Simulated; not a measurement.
LuO2H2Cl (from a published structure, hydrogen sites as listed), relaxed with r2SCAN+rVV10. Space group P2_1/m (No. 11), monoclinic; a = 6.131 Å, b = 3.492 Å, c = 6.518 Å, β = 104.9° in the conventional setting, 11.24 Å³ an atom. Lu is surrounded by 6 O at 2.28–2.35 Å and 2 Cl at 2.78 Å; H is surrounded by 1 O at 0.97 Å and 1 Cl at 2.45 Å; H is surrounded by 1 O at 0.97 Å and 2 Cl at 2.47 Å; Cl is surrounded by 3 H at 2.45–2.47 Å and 2 Lu at 2.78 Å; O is surrounded by 1 H at 0.97 Å and 3 Lu at 2.28–2.34 Å; O is surrounded by 1 H at 0.97 Å and 3 Lu at 2.28–2.35 Å.

```
Lu H Cl O
1.0
     6.13076    0.00000   -0.00128
     0.00000    3.49225    0.00000
    -1.67335    0.00000    6.29927
Lu H Cl O
2 4 2 4
Direct
  0.27961 0.25000 0.10731
  0.72039 0.75000 0.89269
  0.12706 0.75000 0.76480
  0.87294 0.25000 0.23520
  0.63271 0.75000 0.30643
  0.36729 0.25000 0.69357
  0.22660 0.75000 0.42375
  0.77340 0.25000 0.57625
  0.10530 0.75000 0.90690
  0.89470 0.25000 0.09310
  0.54362 0.75000 0.16025
  0.45638 0.25000 0.83975
```

The questions ask for values computed with a PAW code on this geometry. Non-magnetic calculation; the starting structure is a published one, and the numbers are computed.

Question: Is there a gap with PBE, and of what kind?

Answer: With PBE the gap is 4.82 eV and direct, at Γ.

Question: What does PBE+SOC give for the gap (4×8×4 mesh)?

Answer: PBE+SOC gives a direct gap of 4.80 eV at Γ. The gap differs by -0.02 eV from PBE's.

Question: How does the gap change from PBE to PBE0 (4×4×2)?

Answer: With PBE0 the gap is 7.13 eV and direct, at Γ. The gap differs by +2.31 eV from PBE's.

Question: How strongly does the crystal screen a field with clamped ions (r2SCAN)?

Answer: The clamped-ion dielectric constant comes out as a tensor with principal values 3.19, 3.45, 3.46. Born charges, averaged over directions: Lu +3.64, H +0.50 to +0.52, Cl -1.24, O -1.71 e. The program notes that the ground state's band table doesn't vouch for all the bands that the response reads.

Only the levels marked +SOC include spin-orbit coupling.

The meshes of the hybrids are coarse, so their gaps aren't converged to the digits shown.

Cost: 6 timed runs behind this (inputs of 12 atoms) took 7.8 to 70 s of wall time each (median 23 s), on one NVIDIA H100 GPU, with 2 threads of AMD EPYC 7R13 (Zen 3). For example: PBE band structure, 7.8 s; r2SCAN+rVV10 relaxation, 22 s; PBE0 single point, 40 s. Each time covers all that its run computed. The hosts were shared with other jobs. The program was a development build.
